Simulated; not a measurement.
**Does LiTaO3 in R3c form from Li2O and Ta2O5?**

Plane-wave DFT with scalar-relativistic PAW potentials, cutoff 420 eV, Γ-centred meshes chosen by cell and gap, Gaussian smearing with energies taken to zero width. Every cell was relaxed (cell and atoms) in a run of its own, within the symmetry of its start. Functional: PBEsol.

The ternary relaxed to R3c, 10 atoms in the computed cell, a = 5.140 Å, c = 13.771 Å; sites (symmetry × multiplicity) Li 3. × 6, Ta 3. × 6, O 1 × 18.

Total energies hold large constants for each element; a whole number of eV per atom of each element is taken off below, which cancels in a balanced reaction.

| compound | lowest structure computed | structures tried | V (Å³/atom) | gap on mesh (eV) | E (eV per formula unit, common shift removed) |
| --- | --- | --- | --- | --- | --- |
| LiTaO3 | R3c | 1 | 10.50 | 3.80 | -15.1689 |
| Li2O | Fm-3m | 1 | 8.01 | 4.88 | -5.8808 |
| Ta2O5 | P2/m | 2 | 13.77 | 2.16 | -22.5646 |

Question: Balance the reaction and work out its energy at 0 K.

Answer: The balance is 1/2 Li2O + 1/2 Ta2O5 → LiTaO3. ΔE = -0.946 eV per formula unit, -189 meV/atom, and the volume changes by -12.8 %. The ternary lies below these binaries, so it can form from them; whether it is stable also hangs on other ternaries and on other oxidation states, which this balance leaves out. Against the elements it is bound by 2.76 eV/atom, 15 times the size of this reaction energy: most of the binding is already in the binaries, and stability is decided by the small rest. A lower form of a binary that wasn't tried would raise the value, and a lower form of the ternary would lower it.

Spin-orbit coupling is left out, which matters for the bands of heavy elements.

Timing: 6 timed runs behind this needed 2.1 s to 2.4 min of wall time each (median 5.1 s), on 1 to 4 threads of various Arm Neoverse and Intel Xeon processors (where recorded). Launch command of the longest: `dft run input.yaml --threads 4 --pin off --max-ram 12288MiB --backend cpu --events-out ev --progress --plain --runs-dir out`. Some hosts were shared with other jobs. The program was a development build.
